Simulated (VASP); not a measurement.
BP: single point with PBE0(alpha)

BP:

```
P B
1.0
     3.18832    0.00000    0.00000
    -1.59416    2.76116    0.00000
     0.00000    0.00000    5.29007
P B
2 2
Direct
  0.33333 0.66667 0.37459
  0.66667 0.33333 0.87459
  0.33333 0.66667 0.00041
  0.66667 0.33333 0.50041
```

Measurements of this composition are mostly on another form, of space group No. 216.

```yaml
Program: VASP 6.6.1
Task: single point
Functional: PBE0(alpha)
Potentials_or_basis: VASP PAW PBE potentials, release 64 (P, B)
Cutoff: 520 eV
k_mesh: 5 × 5 × 3
Occupations: fermi-dirac, width 0.05 eV
Spin: no spin polarisation
Share_of_exact_exchange: 0.2
Grid_for_exact_exchange_PRECFOCK: Fast
Exchange_at_q_=_0: truncated
Further_INCAR_settings: ALGO = Normal; EDIFF = 1e-07; NBANDS = 16
```

```json
{
  "Pressure": "-0.9 GPa",
  "Largest force": "0.032 eV/Å",
  "Band gap on the k mesh": "2.50 eV, indirect (least direct gap 4.02 eV)"
}
```

Forces on the atoms (eV/Å):
```
P    0.000  0.000  0.032
P    0.000  0.000  0.032
B    0.000  0.000 -0.032
B    0.000  0.000 -0.032
```

Stress tensor (GPa, compression positive):
```
-0.58  0.00  0.00
 0.00 -0.58  0.00
 0.00  0.00 -1.52
```

Levels at points of the mesh, in eV from the valence-band top:
```csv
k point,band 4,band 5,band 6,band 7,band 8,band 9,band 10,band 11,band 12,band 13
"(0.00, 0.00, 0.00)",-2.30,-2.30,-0.43,0.00,0.00,4.02,4.02,4.52,4.56,7.25
```

Run time: 3.6 min on 1 thread of Intel(R) Xeon(R) Platinum 8375C CPU @ 2.90GHz (Ice Lake), with other jobs on the host, peak memory 0.16 GiB.

Caveat: the k mesh is coarse (spacing up to 0.46 Å⁻¹), so the values aren't converged, least of all with exact exchange; the PAW data sets were made with another functional, which shifts forces and pressure a little; an odd mesh through Γ misses points on the zone boundary, where band edges often lie.
